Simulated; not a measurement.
# GaP (P6_3mc): a series of runs

The runs below take GaP through relaxation of cell and atoms, single point, with PBEsol+D3(BJ), rPW86-PBE, PBE.

Program: an electronic-structure code. These are calculated values, not measurements. Logs are shortened: lines on timing, memory, paths and dates and some standing lists are left out, and cuts for length are marked.

## Step 1: Starting point

It takes space group P6_3mc (No. 186, hexagonal). The conventional cell has a = 3.842 Å, b = 3.842 Å, c = 6.333 Å, α = 90.00°, β = 90.00°, γ = 120.00°. Ga (site symmetry 3m) has 4 P at 2.36 to 2.37 Å as nearest neighbours. Around P (site symmetry 3m) lie 4 Ga at 2.36 to 2.37 Å.

Measurements of this composition are mostly on another form, of space group No. 216.

## Step 2: Relaxation of cell and atoms, PBEsol+D3(BJ)

Input file input.yaml:

```yaml
crystal:
  lattice:
    - [3.8417188846, 0.0, 0.0]
    - [-1.9208594423, 3.3270261483, 0.0]
    - [0.0, 0.0, 6.33293273]
  atoms:
    - { symbol: Ga, position: [0.3333333333, 0.6666666667, 5.449e-05] }
    - { symbol: Ga, position: [0.6666666667, 0.3333333333, 0.50005449] }
    - { symbol: P, position: [0.3333333333, 0.6666666667, 0.37394551] }
    - { symbol: P, position: [0.6666666667, 0.3333333333, 0.87394551] }
hamiltonian:
  xc: pbesol
  pseudopotentials: { kind: paw }
  dispersion: d3bj
kpoints:
  mp_grid: { grid: [8, 8, 4] }
scf:
  occupations: { method: fermi_dirac, width: 0.05 }
output:
  forces: true
  stress: true
relax:
  f_tol: 0.01
  max_steps: 40
  cell: { stress_tol: 0.05 }
```

Potentials or basis: built-in PAW.

On the command line:

```sh
> dft run input.yaml --threads 2 --pin off --max-ram 5120MiB --backend cpu --events-out ev --progress --plain --runs-dir out
```

The program printed:

```text
Warning: RAYON_NUM_THREADS=2 ignored (pool sized by the plan → 2); use --threads N
Engine: dft, aarch64-unknown-linux-gnu
Pseudopotentials: kind: paw
Pseudopotential: Ga, paw, valence charge 13, recommended cutoff 420 eV (normal), Ga.paw
Pseudopotential: P, paw, valence charge 5, recommended cutoff 420 eV (normal), P.paw
Functional definition: PBEsol
  exchange = pbesol_x
  correlation = pbesol_c
Crystal: 4 atoms, lattice volume = 80.944 Å³
Basis set: ecut = 420 eV, 1581 PW (Γ), exchange–correlation on 54×54×90 points (8 copies of the dense FFT grid, shifted against one another)
Bands: 22, of which v1, the nominal top of the filled ones, is band 18 counted from 1 (17 counted from 0)
Symmetry: 12 space group operations
Space group: P63mc (ITA 186), of the structure as read, at distance tolerance 4.3e-5 Å
k-points: 30 of 256 (time reversal used)
Non-local potential: Ga, projectors of the file, l = 0: 2, l = 1: 2, l = 2: 3, l = 3: 1
Non-local potential: P, projectors of the file, l = 0: 2, l = 1: 2, l = 2: 2
PAW form: soft (Blöchl's): semilocal exchange-correlation on the pseudo side does not see the compensation charge
PAW frozen core: Ga, regenerated for the run's functional, and the local potential with it (the file was generated under x = pbe(κ = 0.804, μ = 0.2195149727645171), c = pbe(β = 0.06672455060314922))
PAW frozen core: P, regenerated for the run's functional, and the local potential with it (the file was generated under x = pbe(κ = 0.804, μ = 0.2195149727645171), c = pbe(β = 0.06672455060314922))
PAW one-centre angular grid: Ga, 590 points (default); XC on 64 Gauss nodes
PAW one-centre angular grid: P, 110 points (default); XC on 64 Gauss nodes
Initial density: superposition of atomic densities (neutral atoms: chi_scale 0, normalization atom), corrected by the library's trained network
Initial wavefunctions: pseudopotential atomic-orbital guess
Functional: x = pbesol(κ = 0.804, μ = 0.12345679012345678), c = pbesol(β = 0.046)
SCF iter   1: F=—  HF=-8969.215489 eV  |F-HF|=—  |Δ(HF+E_count)|=         —  Δρ=4.44e-3  dr2=2.56e-2  ethr=1.77e-3  ⟨swp⟩=6.3  Hψ=3317  notcnv=0
preconditioner: auto → Resta (q_TF=auto, 2.384 Å⁻¹)  ε∞=4.2  [insulator: Δε(μ)=1.227 eV  Ē_g=13.835 eV  σ=0.050 eV  W_gap=1.00  n_scr=22 (ndim 8)  ℏωp=24.8 eV  f_vac=0.022  D(μ)=0.00/eV (n_scr^D=0)  ε∞_Penn≈4.2]
SCF iter   2: F=—  HF=-8969.205158 eV  |F-HF|=—  |Δ(HF+E_count)|=   1.03e-2  Δρ=2.12e-3  dr2=4.94e-3  ethr=7.11e-5  ⟨swp⟩=2.0  Hψ=1069  notcnv=0
SCF iter   3: F=—  HF=-8969.204211 eV  |F-HF|=—  |Δ(HF+E_count)|=   9.47e-4  Δρ=7.69e-4  dr2=3.83e-4  ethr=1.37e-5  ⟨swp⟩=2.0  Hψ=1203  notcnv=0
SCF iter   4: F=—  HF=-8969.203990 eV  |F-HF|=—  |Δ(HF+E_count)|=   2.21e-4  Δρ=2.98e-4  dr2=1.19e-4  ethr=1.06e-6  ⟨swp⟩=2.0  Hψ=1200  notcnv=0
SCF iter   5: F=—  HF=-8969.204026 eV  |F-HF|=—  |Δ(HF+E_count)|=   3.62e-5  Δρ=9.68e-5  dr2=1.23e-5  ethr=3.30e-7  ⟨swp⟩=2.2  Hψ=818  notcnv=0
SCF iter   6: F=—  HF=-8969.204038 eV  |F-HF|=—  |Δ(HF+E_count)|=   1.19e-5  Δρ=1.97e-5  dr2=3.56e-7  ethr=3.41e-8  ⟨swp⟩=2.0  Hψ=1211  notcnv=0
SCF iter   7: F=-8969.204039 eV  HF=-8969.204039 eV  |F-HF|=1.37e-8  |Δ(HF+E_count)|=   6.94e-7  Δρ=3.09e-6  dr2=9.12e-9  ethr=2.78e-10  ⟨swp⟩=5.2  Hψ=2399  notcnv=0
SCF 1 converged in 7 iterations: F = -8969.204039 eV  dr2 = 9.12e-9
relax step   1: F+E_penalty+E_count = -8969.20403873 eV  Δ(F+E_penalty+E_count) = +0.000e0 eV  max|allowed force component| = 4.167e-3 eV/Å  Δτ_max = 0.0000 Å  P = -2.804 GPa  Ω = 80.944 Å³  (7 SCF iters, dr2 threshold 1.00e-7 eV, accepted)
Crystal: 4 atoms, lattice volume = 79.016 Å³
Basis set: ecut = 420 eV, 1521 PW (Γ), exchange–correlation on 54×54×90 points (8 copies of the dense FFT grid, shifted against one another)
Initial density: handed on by an earlier stage of this run
Initial wavefunctions: those handed on with the density
iter 1 solved again at ethr=4.76e-6 eV; its pass at ethr=3.10e-3 eV (dr2=1.71e-3 eV) is discarded
SCF iter   1: F=—  HF=-8969.227006 eV  |F-HF|=—  |Δ(HF+E_count)|=         —  Δρ=1.25e-3  dr2=1.72e-3  ethr=4.76e-6  ⟨swp⟩=1.9  Hψ=4171  notcnv=0
preconditioner: auto → Resta (q_TF=auto, 2.393 Å⁻¹)  ε∞=4.2  [insulator: Δε(μ)=1.340 eV  Ē_g=13.929 eV  σ=0.050 eV  W_gap=1.00  n_scr=22 (ndim 8)  ℏωp=25.1 eV  f_vac=0.013  D(μ)=0.00/eV (n_scr^D=0)  ε∞_Penn≈4.2]
SCF iter   2: F=—  HF=-8969.226648 eV  |F-HF|=—  |Δ(HF+E_count)|=   3.58e-4  Δρ=6.72e-4  dr2=4.87e-4  ethr=4.76e-6  ⟨swp⟩=2.2  Hψ=885  notcnv=0
SCF iter   3: F=—  HF=-8969.226582 eV  |F-HF|=—  |Δ(HF+E_count)|=   6.55e-5  Δρ=1.89e-4  dr2=3.03e-5  ethr=1.35e-6  ⟨swp⟩=3.0  Hψ=1209  notcnv=0
SCF iter   4: F=—  HF=-8969.226587 eV  |F-HF|=—  |Δ(HF+E_count)|=   4.43e-6  Δρ=1.04e-4  dr2=8.98e-6  ethr=8.41e-8  ⟨swp⟩=2.0  Hψ=1231  notcnv=0
SCF iter   5: F=—  HF=-8969.226586 eV  |F-HF|=—  |Δ(HF+E_count)|=   7.41e-7  Δρ=3.21e-5  dr2=9.19e-7  ethr=2.49e-8  ⟨swp⟩=2.0  Hψ=1212  notcnv=0
SCF iter   6: F=-8969.226587 eV  HF=-8969.226587 eV  |F-HF|=4.48e-8  |Δ(HF+E_count)|=   1.16e-6  Δρ=5.17e-6  dr2=2.33e-8  ethr=1.11e-9  ⟨swp⟩=5.0  Hψ=2212  notcnv=0
SCF 2 converged in 6 iterations: F = -8969.226587 eV  dr2 = 2.33e-8
relax step   2: F+E_penalty+E_count = -8969.22658727 eV  Δ(F+E_penalty+E_count) = -2.255e-2 eV  max|allowed force component| = 1.387e-3 eV/Å  Δτ_max = 0.0000 Å  P = -0.817 GPa  Ω = 79.016 Å³  energy of the carried Pulay correction = +4.903e-4 eV  (6 SCF iters, dr2 threshold 4.00e-7 eV, accepted)
Crystal: 4 atoms, lattice volume = 78.247 Å³
iter 1 solved again at ethr=7.63e-7 eV; its pass at ethr=3.10e-3 eV (dr2=2.75e-4 eV) is discarded
SCF iter   1: F=—  HF=-8969.228719 eV  |F-HF|=—  |Δ(HF+E_count)|=         —  Δρ=5.28e-4  dr2=2.94e-4  ethr=7.63e-7  ⟨swp⟩=2.9  Hψ=3833  notcnv=0
preconditioner: auto → Resta (q_TF=auto, 2.397 Å⁻¹)  ε∞=4.3  [insulator: Δε(μ)=1.364 eV  Ē_g=13.967 eV  σ=0.050 eV  W_gap=1.00  n_scr=22 (ndim 8)  ℏωp=25.2 eV  f_vac=0.014  D(μ)=0.00/eV (n_scr^D=0)  ε∞_Penn≈4.3]
SCF iter   2: F=—  HF=-8969.228661 eV  |F-HF|=—  |Δ(HF+E_count)|=   5.88e-5  Δρ=2.82e-4  dr2=8.41e-5  ethr=7.63e-7  ⟨swp⟩=2.2  Hψ=823  notcnv=0
SCF iter   3: F=—  HF=-8969.228650 eV  |F-HF|=—  |Δ(HF+E_count)|=   1.06e-5  Δρ=8.20e-5  dr2=5.35e-6  ethr=2.34e-7  ⟨swp⟩=2.9  Hψ=1181  notcnv=0
SCF iter   4: F=—  HF=-8969.228650 eV  |F-HF|=—  |Δ(HF+E_count)|=   3.06e-7  Δρ=4.30e-5  dr2=1.60e-6  ethr=1.49e-8  ⟨swp⟩=2.0  Hψ=1224  notcnv=0
SCF iter   5: F=-8969.228650 eV  HF=-8969.228650 eV  |F-HF|=1.65e-7  |Δ(HF+E_count)|=   4.01e-8  Δρ=1.35e-5  dr2=1.70e-7  ethr=1.11e-9  ⟨swp⟩=3.3  Hψ=2702  notcnv=0
SCF 3 converged in 5 iterations: F = -8969.228650 eV  dr2 = 1.70e-7
relax step   3: F+E_penalty+E_count = -8969.22864984 eV  Δ(F+E_penalty+E_count) = -2.063e-3 eV  max|allowed force component| = 3.616e-4 eV/Å  Δτ_max = 0.0006 Å  P = +0.050 GPa  Ω = 78.247 Å³  energy of the carried Pulay correction = +6.895e-4 eV  (5 SCF iters, dr2 threshold 4.00e-7 eV, accepted)
Crystal: 4 atoms, lattice volume = 78.291 Å³
iter 1 solved again at ethr=3.26e-9 eV; its pass at ethr=3.10e-3 eV (dr2=1.17e-6 eV) is discarded
SCF iter   1: F=—  HF=-8969.228645 eV  |F-HF|=—  |Δ(HF+E_count)|=         —  Δρ=4.74e-5  dr2=1.51e-6  ethr=3.26e-9  ⟨swp⟩=3.0  Hψ=3895  notcnv=0
preconditioner: auto → Resta (q_TF=auto, 2.397 Å⁻¹)  ε∞=4.3  [insulator: Δε(μ)=1.357 eV  Ē_g=13.967 eV  σ=0.050 eV  W_gap=1.00  n_scr=22 (ndim 8)  ℏωp=25.2 eV  f_vac=0.015  D(μ)=0.00/eV (n_scr^D=0)  ε∞_Penn≈4.3]
SCF iter   2: F=—  HF=-8969.228647 eV  |F-HF|=—  |Δ(HF+E_count)|=   1.80e-6  Δρ=2.44e-5  dr2=3.81e-7  ethr=3.26e-9  ⟨swp⟩=2.6  Hψ=1040  notcnv=0
SCF iter   3: F=—  HF=-8969.228647 eV  |F-HF|=—  |Δ(HF+E_count)|=   6.37e-8  Δρ=7.25e-6  dr2=2.71e-8  ethr=1.06e-9  ⟨swp⟩=2.0  Hψ=1187  notcnv=0
SCF iter   4: F=-8969.228647 eV  HF=-8969.228647 eV  |F-HF|=2.00e-10  |Δ(HF+E_count)|=   2.46e-8  Δρ=1.89e-6  dr2=3.13e-9  ethr=2.81e-11  ⟨swp⟩=5.2  Hψ=2599  notcnv=0
SCF 4 converged in 4 iterations: F = -8969.228647 eV  dr2 = 3.13e-9
relax step   4: F+E_penalty+E_count = -8969.22864690 eV  Δ(F+E_penalty+E_count) = +2.946e-6 eV  max|allowed force component| = 2.307e-4 eV/Å  Δτ_max = 0.0002 Å  P = -0.000 GPa  Ω = 78.291 Å³  energy of the carried Pulay correction = +6.780e-4 eV  (4 SCF iters, dr2 threshold 1.01e-8 eV, accepted)
Initial wavefunctions: pseudopotential atomic-orbital guess (no wavefunctions were taken with the density)
iter 1 solved again at ethr=6.34e-7 eV; its pass at ethr=3.10e-3 eV (dr2=2.28e-4 eV) is discarded
SCF iter   1: F=—  HF=-8969.228009 eV  |F-HF|=—  |Δ(HF+E_count)|=         —  Δρ=3.81e-5  dr2=2.91e-7  ethr=6.34e-7  ⟨swp⟩=3.4  Hψ=5094  notcnv=0
eigensolver tolerance schedule: the retry pair's looser diagonalisation over-reported the residual by 782.93 of it (diagonalisation noise at 0.19 of the residual, at the tolerance the schedule requests for it); recorded, not acted on — ethr = c·dr2/N_el stays at c = 1.0e-1
preconditioner: auto → Resta (q_TF=auto, 2.397 Å⁻¹)  ε∞=4.3  [insulator: Δε(μ)=1.357 eV  Ē_g=13.966 eV  σ=0.050 eV  W_gap=1.00  n_scr=22 (ndim 8)  ℏωp=25.2 eV  f_vac=0.015  D(μ)=0.00/eV (n_scr^D=0)  ε∞_Penn≈4.3]
SCF iter   2: F=—  HF=-8969.228012 eV  |F-HF|=—  |Δ(HF+E_count)|=   2.91e-6  Δρ=3.19e-5  dr2=3.24e-7  ethr=8.09e-10  ⟨swp⟩=2.7  Hψ=1281  notcnv=0
SCF iter   3: F=—  HF=-8969.228012 eV  |F-HF|=—  |Δ(HF+E_count)|=   6.93e-8  Δρ=5.42e-6  dr2=6.70e-9  ethr=8.09e-10  ⟨swp⟩=2.0  Hψ=1102  notcnv=0
SCF iter   4: F=—  HF=-8969.228012 eV  |F-HF|=—  |Δ(HF+E_count)|=   3.13e-8  Δρ=9.67e-7  dr2=4.64e-10  ethr=1.86e-11  ⟨swp⟩=2.2  Hψ=1221  notcnv=0
SCF iter   5: F=—  HF=-8969.228012 eV  |F-HF|=—  |Δ(HF+E_count)|=   1.48e-9  Δρ=3.27e-7  dr2=3.57e-11  ethr=1.00e-12  ⟨swp⟩=4.0  Hψ=3216  notcnv=0
SCF iter   6: F=-8969.228012 eV  HF=-8969.228012 eV  |F-HF|=1.82e-12  |Δ(HF+E_count)|=  6.73e-11  Δρ=7.07e-8  dr2=1.76e-12  ethr=1.00e-12  ⟨swp⟩=4.4  Hψ=2412  notcnv=0
SCF 5 converged in 6 iterations: F = -8969.228012 eV  dr2 = 1.76e-12
relax step   5: F+E_penalty+E_count = -8969.22801201 eV  Δ(F+E_penalty+E_count) = +6.349e-4 eV  max|allowed force component| = 2.162e-4 eV/Å  Δτ_max = 0.0000 Å  P = -0.004 GPa  Ω = 78.291 Å³  stress off target by 8.73e-3 GPa  SCF on the basis re-selected at this cell (its energy is not comparable with the rows above)  (6 SCF iters)
basis re-selected at this cell: Δ(F+E_penalty+E_count) = +6.349e-4 eV, ΔP = -0.004 GPa vs the last step (what re-selecting the basis moved, of the pressure what is left beyond the Pulay correction that the steps carried, after the strain that the cell walked since its last selection, with what the two solves' SCF thresholds leave and, on support functions, any second-order correction that the steps lacked; it is no measure of the basis error at this ecutwfc). This SCF's stress stands 8.73e-3 GPa from its target on what of the cell is left free (relax.cell.stress_tol is 5.00e-2 GPa) and its largest allowed force component is 2.16e-4 eV/Å (relax.f_tol is 1.00e-2 eV/Å): within both
SCF converged after 6 iterations
Free energy (F): -8969.228012 eV
Harris-Foulkes:  -8969.228012 eV  (|F-HF|=1.82e-12)
Internal energy: -8969.228012 eV  (E = F + TS)
E sigma→0 (E₀):  -8969.228012 eV
Entropy (-TS):   -0.000000 eV (-0.000 meV/atom)
Fermi energy:    8.184072 eV
--- Per-component energies (eV) ---
  E_band       = -108.276518
  E_kinetic    = 374.374034
  E_local      = -4363.332361  (includes V_loc(G=0)·N_el)
  E_nonlocal   = 920.280560
  E_hartree    = 2018.483067
  E_xc         = -260.436527
  E_vxc        = -239.436782  (∫ρ·V_xc dr)
  E_paw        = -5006.997830  (= ΣΔE_a)
  E_vpaw       = -837.127888  (= ΣTr[D̂ρ^β])
  E_aug_tail   = -0.000227  (compensation charges beyond the density's cutoff)
  E_ewald      = -2652.252741
  E_disp       = -1.164135  (pairwise vdW)
  E_core_change = 1.818148  (= ΣΔE_core)
  E_smearing   = -0.000000  (= −TS)
  E_closure    = 0.000000  (closes the sum)
  Σ components = -8969.228012   (vs F -8969.228012, Δ=0.00e0)
--- Forces (eV/Å), atoms counted from 1 ---
  atom   1  Ga    -0.00000000    -0.00000000     0.00021619
  atom   2  Ga    -0.00000000     0.00000000     0.00021619
  atom   3  P     -0.00000000    -0.00000000    -0.00021614
  atom   4  P      0.00000000     0.00000000    -0.00021614
  max |Σ_I F_I| component: 1.11e-7 eV/Å
--- Stress (GPa, compression-positive) ---
       -0.008733       0.000000      -0.000000
        0.000000      -0.008733      -0.000000
       -0.000000      -0.000000       0.004858
  P = ⅓ Tr σ = -0.0042 GPa (-0.042 kbar)
--- Relaxed structure (4 steps of the walk, 4 accepted, 1 SCFs on fresh bases) ---
  F+E_penalty+E_count = -8969.22801201 eV   max|allowed force component| = 2.162e-4 eV/Å   (the final SCF, on the basis selected at the relaxed cell)
  cell:  # Å, volume = 78.2907 Å³
    - [3.799135983307387, 0.0, 4.5611313231635125e-34]
    - [-1.8995679916536936, 3.2901482739757704, -2.2805656615817563e-34]
    - [7.518857758675665e-34, 1.8797144396689163e-34, 6.263393324876796]
  atoms:
    - { symbol: Ga, position: [0.33333333333333326, 0.6666666666666665, 0.00011883430565356421] }
    - { symbol: Ga, position: [0.6666666666666666, 0.33333333333333326, 0.5001188343056534] }
    - { symbol: P, position: [0.33333333333333326, 0.6666666666666665, 0.3738811656943464] }
    - { symbol: P, position: [0.6666666666666666, 0.33333333333333326, 0.8738811656943462] }
```

Run time: 12 s. Hardware: 2 threads of Arm Neoverse V1, shared host; peak memory 0.34 GiB.

What came out:

```yaml
Free_energy: -8969.2280 eV
Relaxed_volume: 19.57 Å³/atom
Relaxed_cell: a = 3.799 Å, b = 3.799 Å, c = 6.263 Å, α = 90.00°, β = 90.00°, γ = 120.00°
Space_group_after_relaxing_to_0.05_Å: P6_3mc (No. 186)
Energy_gained_by_relaxing: 6.0 meV/atom
Ionic_steps: 5
Pressure_after_relaxing: 0.0 GPa
Band_gap_on_the_k_mesh: 1.36 eV
```

The path:
```csv
step,energy change (eV),largest force (eV/Å),volume (Å³)
1,0.0000,0.0042,80.94
2,-0.0225,0.0014,79.02
3,-0.0246,0.0004,78.25
4,-0.0246,0.0002,78.29
5,-0.0240,0.0002,78.29
```

Final structure:
```cif
data_structure
_symmetry_space_group_name_H-M 'P 1'
_symmetry_Int_Tables_number 1
_cell_length_a 3.7991
_cell_length_b 3.7991
_cell_length_c 6.2634
_cell_angle_alpha 90.000
_cell_angle_beta 90.000
_cell_angle_gamma 120.000
_cell_volume 78.29
loop_
_atom_site_label
_atom_site_type_symbol
_atom_site_fract_x
_atom_site_fract_y
_atom_site_fract_z
_atom_site_occupancy
Ga1 Ga 0.33333 0.66667 0.00012 1
Ga2 Ga 0.66667 0.33333 0.50012 1
P1 P 0.33333 0.66667 0.37388 1
P2 P 0.66667 0.33333 0.87388 1
```

Caveat: the plane-wave basis is chosen anew once the cell has moved, so the energies of steps on either side of that aren't comparable; the PAW data sets come from PBE, with cores solved anew for the run's functional, which leaves a small shift of forces and pressure.

## Step 3: Relaxation of cell and atoms, rPW86-PBE

Edit input.yaml of step 2 so:

```diff
@@ -11,5 +11,4 @@
 hamiltonian:
-  xc: pbesol
+  xc: { exchange: rpw86, correlation: pbe }
   pseudopotentials: { kind: paw }
-  dispersion: d3bj
 kpoints:
```

Potentials or basis: built-in PAW.

On the command line:

```sh
> dft run input.yaml --threads 2 --pin off --max-ram 5120MiB --backend cpu --events-out ev --progress --plain --runs-dir out
```

Run time: 13 s. Hardware: 2 threads of Arm Neoverse V1, shared host; peak memory 0.35 GiB.

It converged, with:

```
Free energy                            : -9166.0725 eV
Relaxed volume                         : 21.57 Å³/atom
Relaxed cell                           : a = 3.924 Å, b = 3.924 Å, c = 6.471 Å, α = 90.00°, β = 90.00°, γ = 120.00°
Space group after relaxing (to 0.05 Å) : P6_3mc (No. 186)
Energy gained by relaxing              : 20.1 meV/atom
Ionic steps                            : 5
Pressure after relaxing                : 0.0 GPa
Band gap on the k mesh                 : 1.19 eV
```

The path:
| step | energy change (eV) | largest force (eV/Å) | volume (Å³) |
| --- | --- | --- | --- |
| 1 | 0.0000 | 0.0117 | 80.94 |
| 2 | -0.0717 | 0.0041 | 84.56 |
| 3 | -0.0789 | 0.0058 | 86.09 |
| 4 | -0.0789 | 0.0009 | 86.27 |
| 5 | -0.0805 | 0.0009 | 86.27 |

Final structure:
```xyz
4
Lattice="3.9236 0.0000 0.0000 -1.9618 3.3979 0.0000 0.0000 0.0000 6.4709" Properties=species:S:1:pos:R:3 pbc="T T T"
Ga    0.0000    2.2653    0.0000
Ga    1.9618    1.1326    3.2354
P     0.0000    2.2653    2.4202
P     1.9618    1.1326    5.6556
```

Caveat: the plane-wave basis is chosen anew once the cell has moved, so the energies of steps on either side of that aren't comparable; the PAW data sets come from PBE, with cores solved anew for the run's functional, which leaves a small shift of forces and pressure.

## Step 4: Single point, PBE

Edit input.yaml of step 3 so:

```diff
@@ -11,6 +11,6 @@
 hamiltonian:
-  xc: { exchange: rpw86, correlation: pbe }
+  xc: pbe
   pseudopotentials: { kind: paw }
 kpoints:
-  mp_grid: { grid: [8, 8, 4] }
+  mp_grid: { grid: [6, 6, 3] }
 scf:
@@ -20,5 +20,2 @@
   stress: true
-relax:
-  f_tol: 0.01
-  max_steps: 40
-  cell: { stress_tol: 0.05 }
+  eigenvalues: true
```

On the command line:

```sh
> dft run input.yaml --threads 2 --pin off --max-ram 5120MiB --backend cpu --events-out ev --progress --plain --runs-dir out
```

Run time: 1.4 s. Hardware: 2 threads of Arm Neoverse V1, shared host; peak memory 0.3 GiB.

The run converged. Its results:

```
Free energy            : -9079.0395 eV
Pressure               : 2.5 GPa
Largest force          : 0.006 eV/Å
Band gap on the k mesh : 1.37 eV, direct
```

Forces in eV/Å, atoms in the order of the input:
```
Ga   0.000  0.000  0.006
Ga   0.000  0.000  0.006
P    0.000  0.000 -0.006
P    0.000  0.000 -0.006
```

Levels at points of the mesh, in eV from the valence-band top:
| k point | band 15 | band 16 | band 17 | band 18 | band 19 | band 20 | band 21 | band 22 |
| --- | --- | --- | --- | --- | --- | --- | --- | --- |
| (0.00, 0.00, 0.00) | -1.24 | -0.18 | 0.00 | 0.00 | 1.37 | 1.84 | 3.64 | 3.64 |
| (0.00, -0.50, 0.00) | -4.20 | -2.75 | -2.47 | -1.21 | 1.52 | 2.87 | 3.80 | 4.62 |

Caveat: odd divisions of the mesh miss points on the zone boundary, where band edges often lie, so the gap on the mesh can be too wide. A k mesh can miss the band edges.

## Step 5: The runs side by side

```csv
task,level,cell,k mesh,gap on the mesh (eV),pressure (GPa),relaxed volume (Å³/atom)
relaxation of cell and atoms,PBEsol+D3(BJ),relaxed,8 × 8 × 4,1.36,0.0,19.57
relaxation of cell and atoms,rPW86-PBE,relaxed,8 × 8 × 4,1.19,0.0,21.57
single point,PBE,as given,6 × 6 × 3,1.37,2.5,-
```

Alike in all rows: potentials or basis built-in PAW; no spin polarisation; cutoff (eV) 420; smearing fermi-dirac 0.05 eV.

Caveats: the plane-wave basis is chosen anew once the cell has moved, so the energies of steps on either side of that aren't comparable (some runs); the PAW data sets come from PBE, with cores solved anew for the run's functional, which leaves a small shift of forces and pressure (some runs); odd divisions of the mesh miss points on the zone boundary, where band edges often lie, so the gap on the mesh can be too wide (some runs).

Absolute energies hang on the potentials; compare differences alone.
